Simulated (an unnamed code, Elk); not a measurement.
LuHg by two all-electron programs

```
Lu Hg
1.0
     3.61003    0.00000    0.00000
     0.00000    3.61003    0.00000
     0.00000    0.00000    3.61003
Lu Hg
1 1
Cartesian
  1.8050 1.8050 1.8050
  0.0000 0.0000 0.0000
```

Atom numbers follow the list: Lu1, Hg2.

The cell is the one relaxed in the Materials Project (mp-2522), not relaxed further here; entries there can be hypothetical.

Spin–orbit coupling is left out, though it moves levels of the heavy atoms by tenths of an eV or more.

Methods: DFT, PBE, all-electron LAPW, scalar-relativistic (unnamed code); DFT, PBE, all-electron APW+lo, Dirac cores, scalar-relativistic bands (Elk 11.2.3 with local patches).

For LAPW: a Γ-centred 10×10×10 k mesh, Fermi–Dirac smearing of 0.05 eV, basis error target 0.5 meV/atom, no spin polarisation. Elk uses a Γ-centred 9×9×9 k mesh, Fermi–Dirac smearing of 0.0544 eV, R·Kmax = 8 on the mean sphere radius, lmax = 10.

Levels are in eV from the Fermi level of each run, named by the unnamed code's filling and matched by band index.

```tsv
quantity	unnamed code	Elk	difference
third level below zero at Γ (0.000, 0.000, 0.000)	-5.639	-5.604	+0.035
highest filled level at Γ (0.000, 0.000, 0.000)	-5.621	-5.585	+0.036
lowest empty level at Γ (0.000, 0.000, 0.000)	0.436	0.461	+0.025
third empty level at Γ (0.000, 0.000, 0.000)	4.404	4.454	+0.050
third level below zero at X (0.000, 0.500, 0.000)	-5.571	-5.533	+0.038
highest filled level at X (0.000, 0.500, 0.000)	-4.536	-4.520	+0.016
lowest empty level at X (0.000, 0.500, 0.000)	0.103	0.133	+0.030
third empty level at X (0.000, 0.500, 0.000)	1.218	1.250	+0.032
third level below zero at M (0.500, 0.500, 0.000)	-4.608	-4.594	+0.014
highest filled level at M (0.500, 0.500, 0.000)	-0.935	-0.919	+0.016
lowest empty level at M (0.500, 0.500, 0.000)	0.298	0.323	+0.025
third empty level at M (0.500, 0.500, 0.000)	3.330	3.372	+0.042
```

How closely do the listed levels (all under 8 eV) agree, and where least?

On average within 30 meV; the largest difference is 50 meV, for the third empty level at Γ (0.000, 0.000, 0.000). Mesh, smearing or basis can differ between the runs, so the differences give a measure of numerical error and don't rank the programs.

Wall-clock with 2 atoms in the input: unnamed code, 43 s, on one thread (processor not recorded). The unnamed code was a development build.
